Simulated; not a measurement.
Clean, relaxed (100) surface of TaN, space group P6/mmm (No. 191) (top face towards +c; atoms held fixed, by place in the list: 1, 2, 3, 4, 5, 6):

```
CELL_PARAMETERS angstrom
2.90359 0.00000 0.00000
0.00000 5.20509 0.00000
0.00000 0.00000 24.51290
ATOMIC_POSITIONS crystal
Ta 0.00000 0.50000 0.34676
N 0.00000 0.00000 0.34676
Ta 0.50000 0.00000 0.40805
N 0.00000 0.25000 0.43870
N 0.00000 0.75000 0.43870
Ta 0.50000 0.50000 0.46935
Ta 0.00000 0.00000 0.53975
N 0.00000 0.50000 0.53184
Ta 0.50000 0.50000 0.59260
N 0.00000 0.74777 0.62662
N 0.00000 0.25223 0.62662
Ta 0.50000 0.00000 0.64801
```

All numbers below come from DFT PBEsol, scalar-relativistic, plane waves, PAW. Settings: cutoff 420 eV, Γ-centred mesh 10×6×1 on the computed 12-atom cell, Gaussian smearing of 0.10 eV; no spin polarisation. A dipole correction removes the field between periodic images along c.

The adsorption energy is E(slab + adsorbate) − E(slab) − E(free adsorbate, spin-polarised where open-shell). With the adsorbate the cell is lengthened along c to keep the vacuum.

Problem. O (atom) is put at the hollow (N-N-Ta) at (0.17, 0.00) site, one adsorbate per 15.1 Å². What structure does it relax to?

Solution. E_ads = -8.61 eV. Contacts: O–Ta 1.95 Å.

```
CELL_PARAMETERS angstrom
2.90359 0.00000 0.00000
0.00000 5.20509 0.00000
0.00000 0.00000 26.51290
ATOMIC_POSITIONS crystal
Ta 0.00000 0.50000 0.32060
N 0.00000 0.00000 0.32060
Ta 0.50000 0.00000 0.37727
N 0.00000 0.25000 0.40561
N 0.00000 0.75000 0.40561
Ta 0.50000 0.50000 0.43395
Ta 0.00003 0.00000 0.50927
N 0.00003 0.50000 0.49195
Ta 0.50005 0.50000 0.54765
N 0.00001 0.76259 0.57612
N 0.00001 0.23741 0.57612
Ta 0.50006 0.00000 0.61379
O 0.00001 0.00000 0.66307
```

Each end is the local minimum or symmetric point that its start leads to. The slab is only 7.5 Å thick, so the energies aren't converged with thickness.

The adsorbed runs have no spin polarisation, so weakly bound open-shell ends lie too high.

The reference crystal is a form of TaN, which isn't its usual structure.

Wall times, where recorded: PBEsol single point, 2.3 min on 4 threads; PBEsol cell relaxation (6 atoms), 5.1 min on one thread; PBEsol relaxation (3 runs, 12 to 13 atoms), 68 s to 6 min each on 2 to 4 threads. They ran on various AMD EPYC and Intel Xeon processors (where recorded). Launch command of the longest: `dft run input.yaml --threads 2 --pin off --max-ram 5120MiB --backend cpu --events-out ev --progress --plain --runs-dir out`. This isn't a like-for-like benchmark. Some hosts were shared, and the program was a development build.
